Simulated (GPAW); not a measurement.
Crystal: RbCl.

```
Rb Cl
1.0
     3.93597    0.00000    0.00000
     0.00000    3.93597    0.00000
     0.00000    0.00000    3.93597
Rb Cl
1 1
Direct
  0.00000 0.00000 0.00000
  0.50000 0.50000 0.50000
```

Measurements of this composition are mostly on another form, of space group No. 225.

Base run:

| Property | Result |
| --- | --- |
| Program | GPAW 26.7.0 |
| Functional | PBEsol |
| Potentials or basis | PAW data sets generated in the run's folder for this functional |
| Cutoff | 600 eV |
| Basis | pw |
| k mesh | 7 × 7 × 7 |
| Occupations | fermi-dirac, width 0.05 eV |
| Spin | no spin polarisation |

Its results: band gap on the k mesh 4.79 eV, indirect (least direct gap 4.87 eV); pressure -0.7 GPa.

**Question.** The run is repeated on the same cell with these changes: functional from PBEsol to BLYP. What comes out?

**Answer.** Band gap on the k mesh 5.02 eV, indirect (least direct gap 5.09 eV); pressure 2.1 GPa.

BLYP binds less tightly than PBEsol, so the same cell stands under more pressure.

Wall time of the runs with 2 atoms in the input: BLYP band structure, 80 s; PBEsol band structure, 83 s. They ran on one thread of Arm Neoverse N1. The times give a sense of scale, and aren't a controlled comparison. The hosts were shared, so the times are rough.
